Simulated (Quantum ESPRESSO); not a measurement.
# TiSe (P6_3/mmc) in Quantum ESPRESSO: phonons with PBE

Aim: the phonons of TiSe with PBE.

Program: Quantum ESPRESSO 7.5. These are calculated values, not measurements. Logs are shortened: lines on timing, memory, paths and dates and some standing lists are left out, and cuts for length are marked.

## Step 1: The crystal as given

Symmetry: P6_3/mmc, No. 194, hexagonal system. Conventional cell: a = 3.559 Å, b = 3.559 Å, c = 6.220 Å, α = 90.00°, β = 90.00°, γ = 120.00°. Se (site symmetry -6m2) is surrounded by 6 Ti at 2.58 Å. Ti (site symmetry -3m) has 6 Se at 2.58 Å as nearest neighbours.

## Step 2: Phonons, PBE

pw.in

```
&CONTROL
  calculation = 'scf'
  prefix = 'pwscf'
  outdir = './tmp'
  pseudo_dir = './pseudo'
  tprnfor = .true.
  tstress = .true.
  disk_io = 'low'
/
&SYSTEM
  ibrav = 0
  celldm(1) = 8
  nat = 4
  ntyp = 2
  ecutwfc = 55
  ecutrho = 440
  nbnd = 26
  occupations = 'smearing'
  smearing = 'mv'
  degauss = 0.00999582
/
&ELECTRONS
  conv_thr = 8d-10
  electron_maxstep = 120
  mixing_beta = 0.5
/
ATOMIC_SPECIES
Se    78.9710 Se_pbe_v1.uspp.F.UPF
Ti    47.8670 ti_pbe_v1.4.uspp.F.UPF
CELL_PARAMETERS alat
  0.8406919096929   0.0000000000000   0.0000000000000
 -0.4203459548464   0.7280605505575   0.0000000000000
  0.0000000000000   0.0000000000000   1.4692620618965
ATOMIC_POSITIONS crystal
Se     0.6666666667    0.3333333333    0.7500000000
Se     0.3333333333    0.6666666667    0.2500000000
Ti     0.0000000000    0.0000000000    0.5000000000
Ti     0.0000000000    0.0000000000    0.0000000000
K_POINTS automatic
6 6 4 0 0 0
```

relax.in

```
&CONTROL
  calculation = 'vc-relax'
  prefix = 'pwscf'
  outdir = './tmp'
  pseudo_dir = './pseudo'
  tprnfor = .true.
  tstress = .true.
  disk_io = 'low'
  nstep = 40
  forc_conv_thr = 0.0001
  etot_conv_thr = 1d-06
/
&SYSTEM
  ibrav = 0
  celldm(1) = 8
  nat = 4
  ntyp = 2
  ecutwfc = 55
  ecutrho = 440
  nbnd = 26
  occupations = 'smearing'
  smearing = 'mv'
  degauss = 0.00999582
/
&ELECTRONS
  conv_thr = 8d-10
  electron_maxstep = 120
  mixing_beta = 0.5
/
&IONS
  ion_dynamics = 'bfgs'
/
&CELL
  cell_dynamics = 'bfgs'
  press = 0
  press_conv_thr = 0.2
/
ATOMIC_SPECIES
Se    78.9710 Se_pbe_v1.uspp.F.UPF
Ti    47.8670 ti_pbe_v1.4.uspp.F.UPF
CELL_PARAMETERS alat
  0.8406919096971  -0.0000000000000   0.0000000000000
 -0.4203459548486   0.7280605505538   0.0000000000000
  0.0000000000000   0.0000000000000   1.4692620618965
ATOMIC_POSITIONS crystal
Se     0.6666666666    0.3333333332    0.7500000000
Se     0.3333333332    0.6666666666    0.2500000000
Ti    -0.0000000001   -0.0000000001    0.5000000000
Ti    -0.0000000001   -0.0000000001    0.0000000000
K_POINTS automatic
6 6 4 0 0 0
```

scf2.in

```
&CONTROL
  calculation = 'scf'
  prefix = 'pwscf'
  outdir = './tmp'
  pseudo_dir = './pseudo'
  tprnfor = .true.
  tstress = .true.
  disk_io = 'low'
/
&SYSTEM
  ibrav = 0
  celldm(1) = 8
  nat = 4
  ntyp = 2
  ecutwfc = 55
  ecutrho = 440
  nbnd = 26
  occupations = 'smearing'
  smearing = 'mv'
  degauss = 0.00999582
/
&ELECTRONS
  conv_thr = 1d-13
  electron_maxstep = 120
  mixing_beta = 0.5
  startingpot = 'file'
  startingwfc = 'file'
/
ATOMIC_SPECIES
Se    78.9710 Se_pbe_v1.uspp.F.UPF
Ti    47.8670 ti_pbe_v1.4.uspp.F.UPF
CELL_PARAMETERS alat
  0.8067394341523   0.0000000000068   0.0000000000000
 -0.4033697170821   0.6986568442072   0.0000000000000
  0.0000000000000   0.0000000000000   1.6116847798626
ATOMIC_POSITIONS crystal
Se     0.6666666665    0.3333333331    0.7500000000
Se     0.3333333331    0.6666666665    0.2500000000
Ti    -0.0000000002   -0.0000000002    0.5000000000
Ti    -0.0000000002   -0.0000000002    0.0000000000
K_POINTS automatic
6 6 4 0 0 0
```

ph.in

```
phonons of TiSe
&INPUTPH
  prefix = 'pwscf'
  outdir = './tmp'
  tr2_ph = 1d-18
  fildyn = 'dyn'
  niter_ph = 90
  alpha_mix(1) = 0.4
/
0.0000000000 0.0000000000 0.0000000000
```

dynmat.in

```
&INPUT
  fildyn = 'dyn'
  asr = 'crystal'
  filout = 'dynmat.disp'
  fileig = 'dynmat.eig'
/
```

Potentials or basis: SSSP 1.3 efficiency PBE.

On the command line:

```console
$ OMP_NUM_THREADS=1 pw.x -in pw.in > pw.out
$ OMP_NUM_THREADS=1 pw.x -in relax.in > relax.out
$ OMP_NUM_THREADS=1 pw.x -in scf2.in > scf2.out
$ OMP_NUM_THREADS=1 ph.x -in ph.in > ph.out
$ OMP_NUM_THREADS=1 dynmat.x -in dynmat.in > dynmat.out
```

pw.out:

```text
This program is part of the open-source Quantum ESPRESSO suite
     for quantum simulation of materials; please cite
[... 9 lines left out ...]
     --------------------
     sticks:   dense  smooth     PW     G-vecs:    dense   smooth      PW
     Sum        1369     685    199                71755    25303    4129

     Using Slab Decomposition

     bravais-lattice index     =            0
     lattice parameter (alat)  =       8.0000  a.u.
     unit-cell volume          =     460.4406 (a.u.)^3
     number of atoms/cell      =            4
     number of atomic types    =            2
     number of electrons       =        36.00
     number of Kohn-Sham states=           26
     kinetic-energy cutoff     =      55.0000  Ry
     charge density cutoff     =     440.0000  Ry
     scf convergence threshold =      8.0E-10
     mixing beta               =       0.5000
     number of iterations used =            8  plain     mixing
     Exchange-correlation=  SLA  PW   PBX  PBC
                           (   1   4   3   4   0   0   0)

     celldm(1)=   8.000000  celldm(2)=   0.000000  celldm(3)=   0.000000
     celldm(4)=   0.000000  celldm(5)=   0.000000  celldm(6)=   0.000000

     crystal axes: (cart. coord. in units of alat)
               a(1) = (   0.840692   0.000000   0.000000 )
               a(2) = (  -0.420346   0.728061   0.000000 )
               a(3) = (   0.000000   0.000000   1.469262 )

     reciprocal axes: (cart. coord. in units 2 pi/alat)
               b(1) = (  1.189496  0.686756 -0.000000 )
               b(2) = (  0.000000  1.373512  0.000000 )
               b(3) = (  0.000000 -0.000000  0.680614 )

     PseudoPot. # 1 for Se read from file:
     Se_pbe_v1.uspp.F.UPF
     Pseudo is Ultrasoft + core correction, Zval =  6.0
     Generated by new atomic code, or converted to UPF format
     Using radial grid of  877 points,  6 beta functions with:
                l(1) =   0
                l(2) =   0
                l(3) =   1
                l(4) =   1
                l(5) =   2
                l(6) =   2
     Q(r) pseudized with  8 coefficients,  rinner =    1.300   1.300   1.300
                                                       1.300   1.300

     PseudoPot. # 2 for Ti read from file:
     ti_pbe_v1.4.uspp.F.UPF
     Pseudo is Ultrasoft + core correction, Zval = 12.0
     Generated by new atomic code, or converted to UPF format
     Using radial grid of  851 points,  6 beta functions with:
                l(1) =   0
                l(2) =   0
                l(3) =   1
                l(4) =   1
                l(5) =   2
                l(6) =   2
     Q(r) pseudized with  6 coefficients,  rinner =    1.000   1.000   1.000
                                                       1.000   1.000

     atomic species   valence    mass     pseudopotential
     Se                6.00    78.97100     Se( 1.00)
     Ti               12.00    47.86700     Ti( 1.00)

     24 Sym. Ops., with inversion, found (12 have fractional translation)

   Cartesian axes

     site n.     atom                  positions (alat units)
         1        Se     tau(   1) = (   0.4203460   0.2426869   1.1019465  )
         2        Se     tau(   2) = (  -0.0000000   0.4853737   0.3673155  )
         3        Ti     tau(   3) = (   0.0000000   0.0000000   0.7346310  )
         4        Ti     tau(   4) = (   0.0000000   0.0000000   0.0000000  )

     number of k points=    21  Marzari-Vanderbilt smearing, width (Ry)=  0.0100
                       cart. coord. in units 2pi/alat
        k(    1) = (   0.0000000   0.0000000   0.0000000), wk =   0.0138889
        k(    2) = (   0.0000000   0.0000000   0.1701534), wk =   0.0277778
        k(    3) = (   0.0000000   0.0000000  -0.3403069), wk =   0.0138889
        k(    4) = (   0.0000000   0.2289187   0.0000000), wk =   0.0833333
        k(    5) = (   0.0000000   0.2289187   0.1701534), wk =   0.1666667
        k(    6) = (   0.0000000   0.2289187  -0.3403069), wk =   0.0833333
[... 13 lines left out ...]
        k(   20) = (   0.3964988   0.6867561   0.1701534), wk =   0.0555556
        k(   21) = (   0.3964988   0.6867561  -0.3403069), wk =   0.0277778

     Dense  grid:    71755 G-vectors     FFT dimensions: (  45,  45,  80)

     Smooth grid:    25303 G-vectors     FFT dimensions: (  32,  32,  60)

     Check: negative core charge=   -0.000002

     Initial potential from superposition of free atoms

     starting charge      33.9998, renormalised to      36.0000

     negative rho (up, down):  2.157E-03 0.000E+00
     Starting wfcs are   28 randomized atomic wfcs

     Self-consistent Calculation

     iteration #  1     ecut=    55.00 Ry     beta= 0.50
     Davidson diagonalization with overlap
     ethr =  1.00E-02,  avg # of iterations =  3.2

     Threshold (ethr) on eigenvalues was too large:
     Diagonalizing with lowered threshold

     Davidson diagonalization with overlap
     ethr =  7.10E-04,  avg # of iterations =  1.9

     negative rho (up, down):  1.826E-03 0.000E+00

     total energy              =    -325.93092462 Ry
     estimated scf accuracy    <       0.27124572 Ry

     iteration #  2     ecut=    55.00 Ry     beta= 0.50
     Davidson diagonalization with overlap
     ethr =  7.53E-04,  avg # of iterations =  3.9

     negative rho (up, down):  1.107E-03 0.000E+00

     total energy              =    -325.97749037 Ry
     estimated scf accuracy    <       0.14418448 Ry

     iteration #  3     ecut=    55.00 Ry     beta= 0.50
     Davidson diagonalization with overlap
     ethr =  4.01E-04,  avg # of iterations =  2.6
[... 51 lines left out ...]
     iteration #  9     ecut=    55.00 Ry     beta= 0.50
     Davidson diagonalization with overlap
     ethr =  7.49E-12,  avg # of iterations =  7.5

     negative rho (up, down):  9.394E-04 0.000E+00

     total energy              =    -326.01050975 Ry
     estimated scf accuracy    <          1.4E-09 Ry

     iteration # 10     ecut=    55.00 Ry     beta= 0.50
     Davidson diagonalization with overlap
     ethr =  3.79E-12,  avg # of iterations =  2.7

     negative rho (up, down):  9.394E-04 0.000E+00

     End of self-consistent calculation

          k = 0.0000 0.0000 0.0000 (  3129 PWs)   bands (ev):

   -44.3026 -44.2820 -20.7028 -20.5996 -20.5996 -20.5754 -20.5754 -20.4687
    -2.7973  -1.3971   5.4330   8.8517   8.8517  10.7312  11.1793  11.3811
    11.3811  12.6216  12.6216  12.6594  12.6594  14.2487  14.2487  15.4110
    16.3747  16.4805

          k = 0.0000 0.0000 0.1702 (  3160 PWs)   bands (ev):

   -44.2996 -44.2850 -20.6691 -20.5961 -20.5961 -20.5789 -20.5789 -20.5036
    -2.6306  -1.6557   6.0085   9.0586   9.0586   9.2835  10.5937  10.5937
    12.1089  12.7765  12.7765  13.3518  13.3518  14.2914  14.2914  14.4597
    16.5870  16.5870

          k = 0.0000 0.0000-0.3403 (  3136 PWs)   bands (ev):

   -44.2923 -44.2923 -20.5875 -20.5875 -20.5875 -20.5875 -20.5869 -20.5869
    -2.1862  -2.1862   7.4580   7.4580   9.6626   9.6626   9.6626   9.6626
    13.1735  13.1735  13.1735  13.1735  13.1920  13.1920  15.4162  15.4162
    15.4162  15.4162
[... 31 lines left out ...]
   -44.2939 -44.2796 -20.6696 -20.6496 -20.6418 -20.6125 -20.5934 -20.4923
    -1.6991  -1.2969   6.5377   6.8252   7.9737   8.7946   8.8624   9.6199
    11.5212  12.7309  13.5673  13.9837  14.0312  14.6870  14.7035  15.2342
    15.9978  16.3798

          k = 0.0000 0.4578-0.3403 (  3178 PWs)   bands (ev):

   -44.2867 -44.2867 -20.6564 -20.6564 -20.6030 -20.6030 -20.5708 -20.5708
    -1.5012  -1.5012   6.5710   6.5710   8.5805   8.5805   9.2135   9.2135
    12.1040  12.1040  13.7271  13.7271  14.2321  14.2321  15.4855  15.4855
    15.5218  15.5218

          k = 0.0000-0.6868 0.0000 (  3158 PWs)   bands (ev):

   -44.2949 -44.2749 -20.6998 -20.6724 -20.6583 -20.6220 -20.5941 -20.4564
    -1.3278  -1.1443   5.6679   7.2394   7.8026   8.1434   8.5884   9.6718
    11.0375  12.7891  13.7646  14.1783  14.3609  14.4976  14.9764  15.3766
    16.5989  17.1554

          k = 0.0000-0.6868 0.1702 (  3174 PWs)   bands (ev):

   -44.2920 -44.2778 -20.6934 -20.6643 -20.6416 -20.6180 -20.5982 -20.4886
    -1.2976  -1.1677   5.7525   6.6456   8.2714   8.2932   8.7179   9.4718
    11.3316  12.6124  14.1037  14.2173  14.4055  14.4784  14.7751  15.5505
    16.0258  16.3068

          k = 0.0000-0.6868-0.3403 (  3188 PWs)   bands (ev):

   -44.2849 -44.2849 -20.6788 -20.6788 -20.6081 -20.6081 -20.5656 -20.5656
    -1.2292  -1.2292   6.0591   6.0591   8.4723   8.4723   9.0622   9.0622
    12.0299  12.0299  14.3062  14.3062  14.5139  14.5139  15.0981  15.0981
    15.9972  15.9972

          k = 0.1982 0.3434 0.0000 (  3160 PWs)   bands (ev):

   -44.2978 -44.2776 -20.6844 -20.6572 -20.6234 -20.6184 -20.5911 -20.4610
    -1.9794  -1.2427   6.6013   7.6122   7.7142   8.6416   8.9915   9.3321
    11.7965  13.2987  13.4655  13.7135  14.0048  14.0480  15.3173  15.4586
    15.7174  15.8719

          k = 0.1982 0.3434 0.1702 (  3169 PWs)   bands (ev):

   -44.2948 -44.2805 -20.6527 -20.6524 -20.6279 -20.6143 -20.5952 -20.4942
    -1.8798  -1.3602   6.6464   7.3573   8.0629   8.7208   9.0109   9.2492
    12.1347  12.8713  13.0479  13.6451  14.1715  14.5778  14.9762  15.0440
    15.6356  16.0518
[... 38 lines left out ...]
   -44.2910 -44.2769 -20.6630 -20.6630 -20.6386 -20.6378 -20.6378 -20.4868
    -1.1035  -1.1035   6.7497   6.8623   6.8623   8.1574   8.2593   8.2593
    13.0132  13.0132  13.3943  14.0469  14.0469  14.3643  15.0266  15.0266
    16.2491  16.2491

          k = 0.3965 0.6868-0.3403 (  3156 PWs)   bands (ev):

   -44.2840 -44.2840 -20.6522 -20.6522 -20.6487 -20.6487 -20.5631 -20.5631
    -1.1023  -1.1023   6.7786   6.7786   7.3940   7.3940   8.3997   8.3997
    12.7885  12.7885  13.8635  13.8635  14.5483  14.5483  14.5808  14.5808
    16.9354  16.9354

     the Fermi energy is    13.0840 ev

!    total energy              =    -326.01050975 Ry
     estimated scf accuracy    <          2.8E-11 Ry
     smearing contrib. (-TS)   =      -0.00055272 Ry
     internal energy E=F+TS    =    -326.00995703 Ry

     The total energy is F=E-TS. E is the sum of the following terms:
     one-electron contribution =     -90.20769473 Ry
     hartree contribution      =      60.83649011 Ry
     xc contribution           =     -95.99845783 Ry
     ewald contribution        =    -200.64029459 Ry

     convergence has been achieved in  10 iterations

     negative rho (up, down):  9.394E-04 0.000E+00

     Forces acting on atoms (cartesian axes, Ry/au):

     atom    1 type  1   force =     0.00000000    0.00000000   -0.00000000
     atom    2 type  1   force =    -0.00000000   -0.00000000   -0.00000000
     atom    3 type  2   force =     0.00000000   -0.00000000   -0.00000000
     atom    4 type  2   force =     0.00000000    0.00000000    0.00000000

     Total force =     0.000000     Total SCF correction =     0.000000

     Computing stress (Cartesian axis) and pressure

     negative rho (up, down):  9.394E-04 0.000E+00
          total   stress  (Ry/bohr**3)                   (kbar)     P=       44.34
   0.00007562  -0.00000000   0.00000000           11.12       -0.00        0.00
  -0.00000000   0.00007562   0.00000000           -0.00       11.12        0.00
   0.00000000   0.00000000   0.00075311            0.00        0.00      110.79

=------------------------------------------------------------------------------=
   JOB DONE.
=------------------------------------------------------------------------------=
```

Wall time 28 min (1 thread of Arm Neoverse V1, shared host); peak memory 0.32 GiB.

Results:

| Quantity | Value |
| --- | --- |
| Free energy | -4435.8497 eV |
| Relaxed volume | 17.23 Å³/atom |
| Relaxed cell | a = 3.415 Å, b = 3.415 Å, c = 6.823 Å, α = 90.00°, β = 90.00°, γ = 120.00° |
| Space group after relaxing (to 0.05 Å) | P6_3/mmc (No. 194) |
| Pressure after relaxing | 0.0 GPa |
| Band gap on the k mesh | none (metal or under the smearing width) |
| Highest phonon frequency at Γ | 256 cm⁻¹ |

Step by step:
```
step  energy change (eV)  largest force (eV/Å)  pressure (GPa)  volume (Å³)
   1              0.0000                0.0000            4.43        68.23
   2             -0.0724                0.0000            1.25        69.78
   3             -0.1448                0.0000           -1.60        71.11
   4             -0.2060                0.0000           -3.73        71.81
   5             -0.2301                0.0000           -2.99        71.01
   6             -0.2487                0.0000           -1.04        69.54
   7             -0.2508                0.0000            0.02        68.90
   8             -0.2508                0.0000            0.00        68.92
```

Final structure:
```
Se Ti
1.0
     3.41526    0.00000    0.00000
    -1.70763    2.95771    0.00000
     0.00000    0.00000    6.82293
Se Ti
2 2
Direct
  0.66667 0.33333 0.75000
  0.33333 0.66667 0.25000
  0.00000 0.00000 0.50000
  0.00000 0.00000 0.00000
```

Phonon frequencies in cm⁻¹ (negative: imaginary):
| q point | frequencies |
| --- | --- |
| (0.000, 0.000, 0.000) | -1 2 2 166 166 205 219 219 239 239 239 256 |

Optical modes at Γ, degenerate ones joined:
```csv
cm⁻¹,components,symmetry,active in
166,2,E2g,Raman
205,1,B1g,silent
219,2,E2u,silent
239,2,E1u,IR
239,1,A2u,IR
256,1,B2u,silent
```

Caveat: the k mesh is coarse; the mesh is thin for the phonons of a metal.
